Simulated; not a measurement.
# Na4FeO3: 57Fe Mössbauer parameters

Cell: a computed structure from the Materials Project (it need not be an observed phase).

```cif
data_Na4FeO3
_symmetry_space_group_name_H-M 'Cc'
_symmetry_Int_Tables_number 9
_cell_length_a 10.8306
_cell_length_b 5.7460
_cell_length_c 8.1814
_cell_angle_alpha 90.000
_cell_angle_beta 113.970
_cell_angle_gamma 90.000
loop_
_atom_site_label
_atom_site_type_symbol
_atom_site_symmetry_multiplicity
_atom_site_Wyckoff_symbol
_atom_site_fract_x
_atom_site_fract_y
_atom_site_fract_z
Na1 Na 4 a 0.6114 0.3342 0.9493
Na2 Na 4 a 0.3830 0.6558 0.0313
Na4 Na 4 a 0.3085 0.2097 0.8492
Na6 Na 4 a 0.7065 0.8397 0.1304
Fe Fe 4 a 0.4802 0.8508 0.7457
O11 O 4 a 0.9354 0.0526 0.7937
O12 O 4 a 0.3160 0.0007 0.6082
O15 O 4 a 0.6495 0.0109 0.3437
```

One atom of each set is listed; the run and its k-mesh use a cell of 16 atoms with edges of 6.13, 6.13, 8.18 Å.

The numbers come from a DFT calculation (PBE, plane waves and PAW, scalar-relativistic, collinear spin, 420 eV cutoff, Γ-centred 4×4×3 k-points, Fermi–Dirac smearing 0.02 eV). Start moments as typed (μB): 4 on each Fe, none on the rest.

Isomer shifts (against α-Fe) follow from the electron density at the nucleus, δ = α(ρ − ρ₀), with α = -0.366 mm s⁻¹ a₀³ and ρ₀ = 14904.00 a₀⁻³ from a line fitted to 10 measured compounds at this level of theory (rms miss 0.11 mm/s). ΔE_Q = ½eQV_zz(1 + η²/3)^½ with Q = 0.160 b for the 14.4 keV state. B_c is the Fermi-contact field along the atom's own moment; orbital and dipolar fields are not included.

**Question.** Where do the absorption lines lie when the magnetic splitting is averaged out (above the ordering temperature, with the gradients of this state)?

**Answer.** Fe (2 atoms a cell): δ = 0.06, |ΔE_Q| = 1.57 mm/s, a doublet at -0.72 and 0.84 mm/s.

**Question.** And the six lines of Fe from the contact field alone, leaving the quadrupole term aside?

**Answer.** With |B_c| = 27.5 T and nuclear moments 0.090604 and -0.15532 μN the lines lie at -4.37, -2.50, -0.64, 0.76, 2.62, 4.49 mm/s, in the ratio 3:2:1:1:2:3 for a powder.

Runs of this kind can end above the lowest electronic state. With these PAW files V_zz is typically within 2 to 3 % of all-electron values, but misses above 10 % occur on Fe. All moments are parallel here, as the start or the cell imposes; many such compounds order antiparallel, where fields and spin densities carried over to other atoms largely cancel. The magnetic order is the one that the run reached from its start moments, not necessarily the measured one; the program found signs of a lower order. Semilocal functionals underestimate the core's spin polarisation, so contact fields of ionic iron come out too small in magnitude.

Hardware: 1 thread of Arm Neoverse V2 (aarch64; 8 cores open to the job, memory cap 3.0 GiB, no GPU), a shared host with a load of 0.2 a core. Wall time 2 min, CPU time 2 min, peak memory 0.84 GiB.
